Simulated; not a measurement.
Magnetic orders of ZnCo$_{3}$C

Computed with DFT r2SCAN, scalar-relativistic, plane waves, PAW.

```
Zn Co C
1.0
     3.72695    0.00000    0.00000
     0.00000    3.72695    0.00000
     0.00000    0.00000    3.72695
Zn Co C
1 3 1
Cartesian
  0.0000 0.0000 0.0000
  0.0000 1.8635 1.8635
  1.8635 1.8635 0.0000
  1.8635 0.0000 1.8635
  1.8635 1.8635 1.8635
```

| Quantity | Value |
| --- | --- |
| plane-wave cutoff | 500 eV |
| Γ-centred k-mesh | 10×10×10 |
| occupation rule | Gaussian smearing, 0.1 eV |
| list of starting moments (μB, in atom order) | 0 3 3 3 0 |
| check for lower electronic states after the SCF | off |

All runs keep this geometry, which isn't relaxed for the lowest state (largest force there 0.000 eV/Å, pressure 5.1 GPa) and needn't be a stable compound; relaxing each order can shift differences of a few meV. r2SCAN tends to overstate moments in metals, so a weak moment here may be absent in the real material. Site moments are spin moments in atom-centred spheres that scale with the neighbour distance. The states are those that the runs reached from these starts; a lower one can exist. No antiferromagnetic start is among these.

Problem. Starts tried: no spin; ferromagnetic. Which state comes out lowest, and what are the moments?

Solution. The lowest state is ferromagnetic, reached from the start “ferromagnetic”, with site moments (μB) Zn -0.06, Co +1.41 (×3).

| start | ends | energy above lowest (meV/atom) | site moments (μB) | gap on mesh (eV) | P (GPa) |
| --- | --- | --- | --- | --- | --- |
| no spin | non-magnetic | 42.3 | none over 0.05 | metal | -6.6 |
| ferromagnetic | ferromagnetic | 0.00 | Zn -0.06, Co +1.41 (×3) | metal | 5.1 |

Cost: 2 runs of about 0.87 core-minutes in all, on Intel Xeon Platinum 8488C (Sapphire Rapids) (shared hosts).